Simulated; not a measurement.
## TiH under changes of volume

One of the cells (9.436 Å³/atom); the others are scaled copies at fixed shape and fractional positions:

```
Ti H
1.0
     2.87758    0.00000    0.00000
    -1.43879    2.49206    0.00000
     0.00000    0.00000    5.26329
Ti H
2 2
Direct
  0.00000 0.00000 0.50000
  0.00000 0.00000 0.00000
  0.33333 0.66667 0.25000
  0.66667 0.33333 0.75000
```

The cell comes from a database or a generator and needn't be the stable form of this composition.

```yaml
Program: an electronic-structure code
Functional: PBE
Potentials_or_basis: built-in PAW
Cutoff: "420 eV (not typed: the program's choice for these potentials)"
k_mesh: 11 × 11 × 5
Occupations: fermi-dirac, width 0.05 eV
Spin: no spin polarisation
```

```csv
volume (Å³/atom),energy over the lowest point (meV/atom),pressure (GPa)
8.870,?,?
9.058,5.47,5.1
9.247,1.18,2.3
9.436,0.00,-0.2
9.625,1.66,-2.5
9.813,5.90,-4.6
10.002,12.49,-6.5
```

Q: What does the run at 8.870 Å³/atom give?

A: Energy over the lowest point 13.19 meV/atom; pressure 8.2 GPa.

Worked out: A Birch-Murnaghan fit of order 3 (a polynomial in V^(-2/3)) to the other rows has its minimum at 9.42 Å³/atom with B0 = V·E''(V) = 121 GPa and B' = 3.7 at fixed shape and positions, which overstates the stiffness. It gives 13.14 meV/atom at 8.870 Å³/atom, against the run's 13.19, and -dE/dV = 8.1 GPa, against 8.2.

Energies are extrapolated to zero smearing.

Timing: 7 timed runs behind this (PBE single point; inputs of 4 atoms) took 1.8 to 2.4 s of wall time each (median 1.9 s), on 2 threads of Intel Xeon at 2.5 GHz (Skylake/Cascade Lake). Launch command: `dft run input.yaml --threads 2 --pin off --max-ram 5120MiB --backend cpu --events-out ev --progress --plain --runs-dir out`. The hosts were shared with other jobs. The program was a development build.
